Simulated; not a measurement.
Crystal: CaF2.

```
Ca F
1.0
     3.74957    0.00000    0.00000
     0.00000    3.74957    0.00000
     0.00000    0.00000    3.02289
Ca F
1 2
Cartesian
  0.0000 0.0000 1.5114
  1.8748 0.0000 0.0000
  0.0000 1.8748 0.0000
```

The cell comes from a database or a generator and needn't be the stable form of this composition.

Base run:

| Property | Result |
| --- | --- |
| Program | unnamed code |
| Functional | PBE |
| Potentials or basis | built-in PAW |
| Cutoff | 420 eV (not typed: the program's choice for these potentials) |
| k mesh | 7 × 7 × 9 |
| Occupations | fermi-dirac, width 0.05 eV |
| Spin | no spin polarisation |

Its results: band gap on the k mesh 5.21 eV, indirect (least direct gap 5.75 eV); pressure -0.2 GPa.

Task: After a change of settings the same cell gave: band gap on the k mesh 4.96 eV, indirect (least direct gap 5.51 eV); pressure -8.1 GPa. Which change was it?
A. functional from PBE to PBE0; k mesh from 7 × 7 × 9 to 4 × 4 × 6
B. functional from PBE to LDA
C. functional from PBE to PBEsol
D. functional from PBE to r2SCAN; cutoff from 420 eV (not typed: the program's choice for these potentials) to 500 eV (not typed: the program's choice for these potentials)

Result: B.

LDA binds more tightly than PBE, so the same cell stands under less pressure.

Caveats: the k mesh misses the band edges, so the gap on the mesh is wider than the one along the path; the PAW data sets come from PBE, with cores solved anew for the run's functional, which leaves a small shift of forces and pressure (some runs).

Wall time of the runs with 3 atoms in the input: PBEsol band structure, 4.8 s on one thread; PBE band structure, 5 s on one thread; LDA band structure, 5.8 s on one thread; r2SCAN band structure, 8.3 s on one thread; PBE0 band structure, 2.1 min on 2 threads. They ran on Intel Xeon at 2.3 GHz or Intel Xeon at 2.7 GHz. This isn't a like-for-like benchmark. The hosts were shared, so the times are rough. The program was a development build.
